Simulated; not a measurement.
**Sensitivity of the gradients in Li3PO4 to the input**

Cell: an entry of the Crystallography Open Database (COD).

Space group Pmn2_1 (No. 31); a = 6.1150, b = 5.2394, c = 4.8554 Å.

| site | Wyckoff | site symmetry | x | y | z |
| --- | --- | --- | --- | --- | --- |
| Li1 | 4b | 1 | 0.2481 | 0.3277 | 0.9860 |
| Li5 | 2a | m.. | 0.5000 | 0.8428 | 0.9893 |
| P | 2a | m.. | 0.0000 | 0.8243 | 0.0000 |
| O9 | 4b | 1 | 0.2078 | 0.6868 | 0.8961 |
| O13 | 2a | m.. | 0.0000 | 0.1052 | 0.9004 |
| O15 | 2a | m.. | 0.5000 | 0.1814 | 0.8172 |

One atom of each set is listed.

Reference run. Level of theory: DFT, PBE, plane waves and PAW, scalar-relativistic, 420 eV cutoff, Γ-centred 4×4×5 k-points, Fermi–Dirac smearing 0.02 eV.

(1) The input is changed as follows: `total_charge`: not typed → -1; `scf.lower_state_search`: not typed → light. What happens to V_zz (10²¹ V/m²) and η?

Results:

(1) 

| site | V_zz reference | η reference | V_zz changed | η changed |
| --- | --- | --- | --- | --- |
| Li1 | -0.064 | 0.69 | 0.057 | 0.73 |
| Li5 | 0.093 | 0.82 | 0.065 | 0.85 |
| P | 0.14 | 0.97 | 0.24 | 0.62 |
| O9 | 8.40 | 0.03 | 8.06 | 0.03 |
| O13 | 8.61 | 0.12 | 8.24 | 0.12 |
| O15 | 8.34 | 0.10 | 8.00 | 0.07 |

The largest change of V_zz along a kept axis is on O13, from 8.61 to 8.24. In per cent, |V_zz| changes by -4 on O (all sites that start above 2). Where |V_zz| stays above 0.1 and the axes keep their order, η moves most on P, from 0.97 to 0.62. On Li1 the largest principal value lies along another axis in the second run, so the two V_zz can't be compared directly. The changed cell holds a charge of -1 on a uniform background, so it isn't the neutral crystal. It has an odd number of electrons and no spin polarisation, so the extra carrier is shared by both spins and spread out, where a real one carries spin and can localise. The gap no longer holds the Fermi energy in the changed run, so its gradients also hang on the k-mesh and the smearing. SCF iterations: 7 and 9.

On the reference run: The largest force is 0.8 eV/Å, so the atoms aren't at the calculated equilibrium and relaxing them would move these values. With these PAW files V_zz is typically within 2 to 3 % of all-electron values, but misses above 10 % occur on Li.

Of two timed runs behind this (inputs of 16 atoms), the shorter took 37 s of wall time and the longer 43 s, on one thread of Arm Neoverse V1. Launch command: `dft run input.yaml --threads 1 --pin off --max-ram 2560MiB --backend cpu --events-out ev --progress --plain --runs-dir out`. The hosts were shared, and the program was a development build.
